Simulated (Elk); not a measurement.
## Compton profiles of LaAs (Fm-3m)

```
CELL_PARAMETERS angstrom
0.00000 3.07550 3.07550
3.07550 0.00000 3.07550
3.07550 3.07550 0.00000
ATOMIC_POSITIONS crystal
La 0.50000 0.50000 0.50000
As 0.00000 0.00000 0.00000
```

Computed, not measured; unless marked otherwise by LDA, all-electron APW+lo in Elk 11.2.3 with local patches, scalar-relativistic. k mesh 8×8×8, Fermi-Dirac smearing of 0.027 eV, RKmax 7.5. Cell and positions are as listed in the database, not relaxed. This phase needn't be the one found at ambient conditions.

The momentum density of the 26 electrons in bands (cores left out) is summed up to 8 bohr⁻¹ and integrated over planes: J(p) = ∬ ρ(p) d²p⊥, in electrons a cell per bohr⁻¹, impulse approximation, no correlation correction.

Problem. What are the directional profiles (Cartesian directions)?

Solution. 

```tsv
p (bohr⁻¹)	J[100]	J[110]	J[111]
0.00	10.376	10.021	10.013
0.25	9.940	9.786	9.756
0.50	8.196	8.331	8.515
0.75	5.547	5.980	5.928
1.00	4.012	3.607	3.539
1.25	2.240	2.307	2.356
1.50	1.769	1.772	1.770
1.75	1.465	1.491	1.481
2.00	1.338	1.320	1.318
2.25	1.217	1.207	1.205
2.50	1.097	1.102	1.101
2.75	0.996	0.995	0.997
3.00	0.898	0.890	0.889
3.25	0.791	0.786	0.784
3.50	0.671	0.680	0.683
3.75	0.581	0.588	0.588
4.00	0.508	0.506	0.504
```

Problem. How many electrons have |p| along the first direction under 4 bohr⁻¹?

Solution. Twice the area under J[100] is 23.10 (the cutoff trims the planes, and the coarse grid in p adds an error of a per cent or so) of 26; the rest lies at higher momentum, in the tails that orthogonality to the cores and any tightly bound shells give, or beyond the cutoff.

Caveats: this read-out of Elk was held against a second program or published values on a few crystals only; momentum cutoff trims the tails of tight shells; anisotropy of a metal carries mesh noise.

Timing: the Elk run behind this (2 atoms in its input, one SCF iteration) took 2.1 min (wall time) on one thread of Intel Xeon Platinum 8223CL (Skylake/Cascade Lake). The command was `OMP_NUM_THREADS=1 elk`. The host was shared, so the time is rough.
